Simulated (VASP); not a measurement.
Crystal: ZnWO4.

```
Zn W O
1.0
     4.69860    0.00000    0.00000
     0.00000    5.72930    0.00000
    -0.05299    0.00000    4.93642
Zn W O
2 2 8
Cartesian
  2.3361 3.9188 1.2341
  2.3096 1.8105 3.7023
  -0.0132 1.0461 1.2341
  -0.0397 4.6832 3.7023
  0.9695 0.6021 4.6220
  3.6496 0.6021 2.7827
  3.6761 5.1272 0.3144
  0.9960 5.1272 2.1538
  1.1840 2.1640 1.9726
  3.4881 2.1640 0.4956
  3.4616 3.5653 2.9638
  1.1575 3.5653 4.4408
```

| Quantity | Value |
| --- | --- |
| Program | VASP 6.6.1 |
| Task | relaxation of cell and atoms |
| Functional | PBEsol |
| Potentials or basis | VASP PAW PBE potentials, release 64 (Zn, W_sv, O) |
| Cutoff | 600 eV |
| k mesh | 6 × 6 × 6 |
| Occupations | gaussian, width 0.03 eV |
| Spin | no spin polarisation |

At the start: pressure -1.1 GPa; volume 11.07 Å³/atom.

Task: How do energy, volume and symmetry change on relaxing?

Result: Over 17 steps the energy falls by 2.2 meV/atom and the volume is 10.96 Å³/atom (-1.1 %); space group P2/c (No. 13, to 0.05 Å).

Step by step:
```
step  energy change (eV)  largest force (eV/Å)  pressure (GPa)  volume (Å³)
   1              0.0000                0.2968           -1.09       132.89
   2             -0.0038                0.7685           -0.21       131.44
   3             -0.0110                0.2956           -0.67       132.09
   4             -0.0187                0.1245            1.04       130.80
   5             -0.0192                0.1435            0.67       131.06
   6             -0.0213                0.0987           -0.24       131.35
   7             -0.0213                0.1018           -0.17       131.33
   8             -0.0233                0.0696           -0.16       131.36
   9             -0.0246                0.0591           -0.08       131.42
  10             -0.0251                0.1402            0.17       131.35
  11             -0.0251                0.1274            0.13       131.36
  12             -0.0255                0.0836            0.09       131.37
  13             -0.0259                0.0181            0.03       131.39
  14             -0.0259                0.0176           -0.02       131.40
  15             -0.0260                0.0143           -0.08       131.43
  16             -0.0260                0.0126           -0.15       131.51
  17             -0.0261                0.0082           -0.09       131.48
```

Final structure:
```
Zn W O
1.0
     4.66891    0.00000    0.00090
     0.00000    5.71654    0.00000
    -0.05168    0.00000    4.92635
Zn W O
2 2 8
Direct
  0.50000 0.67593 0.25000
  0.50000 0.32407 0.75000
  0.00000 0.17994 0.25000
  0.00000 0.82006 0.75000
  0.21737 0.10590 0.93380
  0.78263 0.10590 0.56620
  0.78263 0.89410 0.06620
  0.21737 0.89410 0.43380
  0.25785 0.37645 0.40274
  0.74215 0.37645 0.09726
  0.74215 0.62355 0.59726
  0.25785 0.62355 0.90274
```

Caveat: the PAW data sets were made with another functional, which shifts forces and pressure a little.

Cost: the PBEsol cell relaxation behind this (12 atoms in its input) needed 17 min on 4 MPI ranks of AMD EPYC 9R45 (Zen 5). Launch command: `mpirun -np 4 vasp_std > vasp.out`. The host was shared with other jobs.
